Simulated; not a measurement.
An input and the part of its output that reports the observables at the nuclei.

The cell is a Materials Project structure (computed, not necessarily an observed phase).

```yaml
crystal:
  lattice:
    - [5.5912602402, -4.9449367856, 0.0]
    - [5.5912602402, 4.9449367856, 0.0]
    - [-2.8470629873, 0.0, 4.9250441255]
  atoms:
    - { symbol: Li, position: [0.6913157, 0.32630106, 0.75891852] }
    - { symbol: Li, position: [0.32630106, 0.6913157, 0.25891852] }
    - { symbol: Li, position: [0.32453611, 0.69487792, 0.759687] }
    - { symbol: Li, position: [0.69487792, 0.32453611, 0.259687] }
    - { symbol: V, position: [0.12220842, 0.31013098, 0.71725102] }
    - { symbol: V, position: [0.89626402, 0.70869508, 0.29546272] }
    - { symbol: V, position: [0.70869508, 0.89626402, 0.79546272] }
    - { symbol: V, position: [0.31013098, 0.12220842, 0.21725102] }
    - { symbol: O, position: [0.64465953, 0.1270795, 0.88845521] }
    - { symbol: O, position: [0.89130827, 0.37440926, 0.63248094] }
    - { symbol: O, position: [0.37440926, 0.89130827, 0.13248094] }
    - { symbol: O, position: [0.74817012, 0.51599473, 0.13063751] }
    - { symbol: O, position: [0.86081247, 0.84636862, 0.08768966] }
    - { symbol: O, position: [0.51599473, 0.74817012, 0.63063751] }
    - { symbol: O, position: [0.1270795, 0.64465953, 0.38845521] }
    - { symbol: O, position: [0.50271851, 0.2705169, 0.38616729] }
    - { symbol: O, position: [0.16621875, 0.16341106, 0.41824812] }
    - { symbol: O, position: [0.2705169, 0.50271851, 0.88616729] }
    - { symbol: O, position: [0.84636862, 0.86081247, 0.58768966] }
    - { symbol: O, position: [0.16341106, 0.16621875, 0.91824812] }
kpoints:
  mp_grid: { grid: [4, 4, 5] }
scf:
  occupations: { method: fermi_dirac, width: 0.02 }
hamiltonian:
  xc: pbe
  pseudopotentials: { kind: paw }
output:
  forces: true
  stress: true
  populations: true
  efg:
    quadrupole_moments_barn: { Li: -0.0401, V: -0.052, O: -0.02558 }
    contact_densities: true
```

```sh
dft run input.yaml --threads 1 --pin off --max-ram 2560MiB --backend cpu --events-out ev --progress --plain --runs-dir out
```

Of the output, the block on the nuclei alone is shown; the set-up, the SCF iterations, energies, forces and stress are cut. One atom of each set with nearly equal values is shown.

```
--- PAW observables at the nuclei: V_zz in 10²¹ V/m², potentials from the cell's mean, atoms counted from 1 ---
  atom   1  Li V_zz =    +0.184048   η = 0.5187   by run symmetry: allowed   C_q = -0.1785 MHz
            electrostatic potential = -166.867015 V   contact ρ = 94.475866 e/Å³
  atom   3  Li V_zz =    +0.188740   η = 0.4693   by run symmetry: allowed   C_q = -0.1830 MHz
            electrostatic potential = -166.904232 V   contact ρ = 94.482400 e/Å³
  atom   5  V  V_zz =    -3.670358   η = 0.9475   by run symmetry: allowed   C_q = +4.6149 MHz
            electrostatic potential = -2683.638077 V   contact ρ = 66020.306541 e/Å³
  atom   6  V  V_zz =    -3.660111   η = 0.9260   by run symmetry: allowed   C_q = +4.6021 MHz
            electrostatic potential = -2683.634959 V   contact ρ = 66020.309207 e/Å³
  atom   9  O  V_zz =    -2.501441   η = 0.0619   by run symmetry: allowed   C_q = +1.5472 MHz
            electrostatic potential = -618.531284 V   contact ρ = 2159.137408 e/Å³
  atom  10  O  V_zz =    -2.506498   η = 0.0558   by run symmetry: allowed   C_q = +1.5503 MHz
            electrostatic potential = -618.532959 V   contact ρ = 2159.143448 e/Å³
  atom  12  O  V_zz =    -2.622561   η = 0.1815   by run symmetry: allowed   C_q = +1.6221 MHz
            electrostatic potential = -618.516046 V   contact ρ = 2159.043751 e/Å³
  atom  13  O  V_zz =    +3.879775   η = 0.4132   by run symmetry: allowed   C_q = -2.3997 MHz
            electrostatic potential = -617.866028 V   contact ρ = 2158.025841 e/Å³
  atom  16  O  V_zz =    -2.627693   η = 0.1843   by run symmetry: allowed   C_q = +1.6253 MHz
            electrostatic potential = -618.517355 V   contact ρ = 2159.041037 e/Å³
  atom  17  O  V_zz =    +3.879987   η = 0.3945   by run symmetry: allowed   C_q = -2.3999 MHz
            electrostatic potential = -617.865077 V   contact ρ = 2158.021147 e/Å³
```

The run took 2 min of wall time (2 min of CPU time) and 0.75 GiB at its peak, on 1 thread of Arm Neoverse V1 (aarch64; 8 cores open to the job, memory cap 2.5 GiB, no GPU), a shared host with a load of 0.7 a core.

With these PAW files V_zz is typically within 2 to 3 % of all-electron values, but misses above 10 % occur on Li.
